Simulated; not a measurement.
Runs of the program on MnGe. The structure is cubic, space group P2_13 (No. 198). The conventional cell has a = 4.725 Å, b = 4.725 Å, c = 4.725 Å, α = 90.00°, β = 90.00°, γ = 90.00°. Around Ge (site symmetry 3) lie 7 Mn at 2.41 to 2.65 Å. Mn (site symmetry 3) has 7 Ge at 2.41 to 2.65 Å as nearest neighbours. The cell is a database's computed one.

| task | level | U | cell | cutoff (eV) | points for each segment of the path | hubbard projectors | double counting | gap on the mesh (eV) | pressure (GPa) | moment (μB) | relaxed volume (Å³/atom) | largest force (eV/Å) |
| --- | --- | --- | --- | --- | --- | --- | --- | --- | --- | --- | --- | --- |
| relaxation of cell and atoms | PBEsol | - | relaxed | 420 | - | - | - | none | 0.0 | (d) | 12.81 | 0.01 |
| band structure | PBEsol | - | as given | 420 | 10 | - | - | none | -4.3 | 7.70 | - | 0.07 |
| relaxation of cell and atoms | r2SCAN | - | relaxed | 500 | - | - | - | none | 0.0 | (a) | 13.88 | - |
| band structure | r2SCAN | - | as given | 500 | 10 | - | - | none | 4.6 | 9.28 | - | 0.07 |
| relaxation of cell and atoms | LDA+U | Mn d U = 1 eV | relaxed | 420 | - | ortho-atomic (the default) | fll (the default) | none | 0.0 | 8.03 | 12.58 | - |
| relaxation of cell and atoms | LDA+U | Mn d U = 2 eV | relaxed | 420 | - | ortho-atomic (the default) | fll (the default) | none | 0.0 | (b) | 13.05 | 0.01 |
| relaxation of cell and atoms | LDA | - | relaxed | 420 | - | - | - | none | 0.0 | 3.81 | (c) | - |
| band structure | LDA | - | as given | 420 | 10 | - | - | none | -10.3 | 7.22 | - | 0.16 |

Alike in all rows: potentials or basis built-in PAW; spin collinear, ferromagnetic start; k mesh 6 × 6 × 6; smearing fermi-dirac 0.05 eV.

Estimate the missing entries.

(a) 10.20; (b) 9.51; (c) 12.10; (d) 7.39.

Caveats: the PAW data sets come from PBE, with cores solved anew for the run's functional, which leaves a small shift of forces and pressure; the plane-wave basis is chosen anew once the cell has moved, so the energies of steps on either side of that aren't comparable (some runs); the magnetic or orbital state may not be the lowest (some runs); the U is typed as a test and isn't derived for this compound (some runs).

A k mesh can miss the band edges, and the runs leave out spin-orbit coupling on Ge.

A gap of «none» marks a metal or a gap under the smearing width.

Not every run made on this cell is shown here.

Wall-clock times with 8 atoms in the input: PBEsol band structure, 37 s; LDA band structure, 67 s; PBEsol cell relaxation, 69 s; r2SCAN band structure, 2.1 min; LDA cell relaxation, 2.3 min; r2SCAN cell relaxation, 5.3 min; LDA+U cell relaxation (2 runs), 1.9 to 8.8 min each. They ran on 4 threads of various Arm Neoverse and Intel Xeon processors. Launch command: `dft run input.yaml --threads 4 --pin off --max-ram 11264MiB --backend cpu --events-out ev --progress --plain --runs-dir out`. This isn't a like-for-like benchmark. The hosts were shared, so the times are rough. The program was a development build.
